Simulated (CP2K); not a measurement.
Crystal: TaN.

```
Ta N
1.0
     5.51034    0.00000    0.00000
    -2.53023    4.31421    0.00000
    -0.66359    0.46453    2.79611
Ta N
3 3
Direct
  0.33419 0.66670 0.49934
  0.66628 0.33385 0.50213
  0.99708 0.99648 0.99916
  0.39061 0.99966 0.99680
  0.60955 0.60773 0.99838
  0.00229 0.39559 0.00419
```

Program: CP2K 2026.2. Alike in all runs: potentials or basis POTENTIAL_UZH Ta GTH-PBE-q13, N GTH-PBE-q5; DZVP-MOLOPT-PBE-GTH basis; no spin polarisation; cell as given; k mesh 6 × 6 × 9; smearing fermi-dirac 0.05 eV.

Task: Order these runs on this cell by their pressure, lowest first.
A. level LDA; points a segment of the path (NPOINTS) 8; bands added on the path 6
B. level PBEsol; points a segment of the path (NPOINTS) 8; bands added on the path 6
C. level BLYP
D. level TPSS; points a segment of the path (NPOINTS) 8; bands added on the path 6

Result: A (22.0 GPa), B (25.1 GPa), D (32.3 GPa), C (42.5 GPa).

Caveats: the potentials were made for another functional, which shifts forces and pressure; the basis of atomic orbitals isn't converged, which shifts pressures, moduli and gaps; the pressure on the cell as given is tens of GPa (some runs).

Runs at the PBE level aren't shown here.

Wall times with 6 atoms in the input: LDA band structure, 2.4 min; PBEsol band structure, 2.5 min; BLYP single point, 2.9 min; TPSS band structure, 5.6 min. They ran on one thread of Arm Neoverse V2. The times give a sense of scale, and aren't a controlled comparison. The hosts were shared, so the times are rough.
